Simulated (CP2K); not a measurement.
Runs of CP2K 2026.2 on Al. Symmetry: Fm-3m, No. 225, cubic system. The conventional cell has a = 4.050 Å, b = 4.050 Å, c = 4.050 Å, α = 90.00°, β = 90.00°, γ = 90.00°. Al (site symmetry m-3m) is surrounded by 12 Al at 2.86 Å. 

| task | level | potentials or basis | cell | NGRIDS | EXTRAPOLATION | potentials | optimiser | most steps | gap on the mesh (eV) | pressure (GPa) | relaxed volume (Å³/atom) |
| --- | --- | --- | --- | --- | --- | --- | --- | --- | --- | --- | --- |
| relaxation of cell and atoms | LDA | GTH_POTENTIALS Al GTH-PADE-q3; TZVP-MOLOPT-PBE-GTH basis | relaxed | 4 | USE_PREV_P | Al GTH-PADE-q3 of GTH_POTENTIALS | BFGS | 40 | none | 0.0 | 15.69 |
| band structure | BLYP | GTH_POTENTIALS Al GTH-BLYP-q3; TZVP-MOLOPT-PBE-GTH basis | as given | 4 | - | Al GTH-BLYP-q3 of GTH_POTENTIALS | - | - | none | (b) | - |
| relaxation of cell and atoms | revPBE+D4 | POTENTIAL_UZH Al GTH-PBE-q3; TZVP-MOLOPT-PBE-GTH basis | relaxed | 5 | USE_PREV_P | Al GTH-PBE-q3 of POTENTIAL_UZH | BFGS | 40 | none | 0.0 | (a) |
| band structure | PBEsol | POTENTIAL_UZH Al GTH-PBE-q3; TZVP-MOLOPT-PBE-GTH basis | as given | 5 | - | Al GTH-PBE-q3 of POTENTIAL_UZH | - | - | none | -0.7 | - |
| relaxation of cell and atoms | RPBE | POTENTIAL_UZH Al GTH-PBE-q3; TZVP-MOLOPT-PBE-GTH basis | relaxed | 5 | USE_PREV_P | Al GTH-PBE-q3 of POTENTIAL_UZH | BFGS | 40 | none | 0.0 | 16.43 |

Alike in all rows: no spin polarisation; k mesh 11 × 11 × 11; smearing fermi-dirac 0.05 eV.

**Question.** Estimate the missing entries.

**Answer.** (a) 15.36; (b) 1.1.

Caveats: the basis of atomic orbitals isn't converged, which shifts pressures, moduli and gaps; the potentials were made for another functional, which shifts forces and pressure (some runs); the run breaks the cell's symmetry a little (some runs); pairwise dispersion overbinds metals, which lowers pressure and volume (some runs).

A gap of «none» marks a metal or a gap under the smearing width.

Wall time of the runs: PBEsol band structure, 35 s; BLYP band structure, 44 s; RPBE cell relaxation, 1.9 min; LDA cell relaxation, 2.6 min; revPBE+D4 cell relaxation, 3.9 min. They ran on one thread of Arm Neoverse V1 or Arm Neoverse V2. Launch command of the longest: `OMP_NUM_THREADS=1 cp2k.psmp -i al_vcrelax.inp -o al_vcrelax.out`. The times give a sense of scale, and aren't a controlled comparison. The hosts were shared with other jobs, which can slow a run.
